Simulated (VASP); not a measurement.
The system is GeP3.

```xyz
8
Lattice="3.5250 2.0352 3.3107 -3.5250 2.0352 3.3107 0.0000 -4.0703 3.3107" Properties=species:S:1:pos:R:3 pbc="T T T"
Ge    0.0000    0.0000    2.6717
Ge    0.0000    0.0000    7.2603
P     1.9211   -1.1092    6.1115
P     0.0000    2.2183    6.1115
P    -1.9211   -1.1092    6.1115
P    -1.9211    1.1092    3.8205
P     1.9211    1.1092    3.8205
P     0.0000   -2.2183    3.8205
```

```yaml
Program: VASP 6.6.1
Task: relaxation of cell and atoms
Functional: PBE
Potentials_or_basis: VASP PAW PBE potentials, release 64 (Ge_d, P)
Cutoff: 520 eV
k_mesh: 6 × 6 × 6
Occupations: gaussian, width 0.1 eV
Spin: no spin polarisation
```

At the start: pressure 7.4 GPa; volume 17.81 Å³/atom.

Where does the relaxation end?

Over 20 steps the energy falls by 65.5 meV/atom and the volume is 18.43 Å³/atom (+3.5 %); space group R-3m (No. 166, to 0.05 Å).

Step by step:
```
step  energy change (eV)  largest force (eV/Å)  pressure (GPa)  volume (Å³)
   1              0.0000                1.9407            7.38       142.50
   2             -0.0874                0.9755           -7.12       160.11
   3             -0.4484                0.2927           -1.33       151.12
   4             -0.4485                0.3103           -1.18       150.94
   5             -0.4862                0.2120           -0.63       148.67
   6             -0.5033                0.2079            0.88       144.25
   7             -0.5068                0.1702            0.46       145.54
   8             -0.5108                0.1194           -0.22       146.31
   9             -0.5108                0.1180           -0.29       146.33
  10             -0.5149                0.0971           -0.18       146.27
  11             -0.5213                0.0501            0.08       146.11
  12             -0.5216                0.0453            0.12       146.06
  13             -0.5228                0.0209            0.07       146.45
  14             -0.5230                0.0437            0.03       146.77
  15             -0.5230                0.0388            0.08       146.72
  16             -0.5234                0.0236           -0.06       147.15
  17             -0.5234                0.0162           -0.12       147.35
  18             -0.5237                0.0219            0.01       147.31
  19             -0.5237                0.0275            0.06       147.30
  20             -0.5240                0.0065            0.01       147.44
```

Final structure:
```
Ge P
1.0
     3.54291    2.04550    3.39071
    -3.54291    2.04550    3.39071
     0.00000   -4.09100    3.39071
Ge P
2 6
Direct
  0.26193 0.26193 0.26193
  0.73807 0.73807 0.73807
  0.78805 0.26521 0.78805
  0.78805 0.78805 0.26521
  0.26521 0.78805 0.78805
  0.21195 0.73479 0.21195
  0.73479 0.21195 0.21195
  0.21195 0.21195 0.73479
```

Cost: the PBE cell relaxation behind this (8 atoms in its input) took 3.2 min of wall time on 8 MPI ranks of Intel Xeon 6975P-C (Granite Rapids). The command was `mpirun -np 8 vasp_std > vasp.out`. The host was shared with other jobs, which can slow a run.
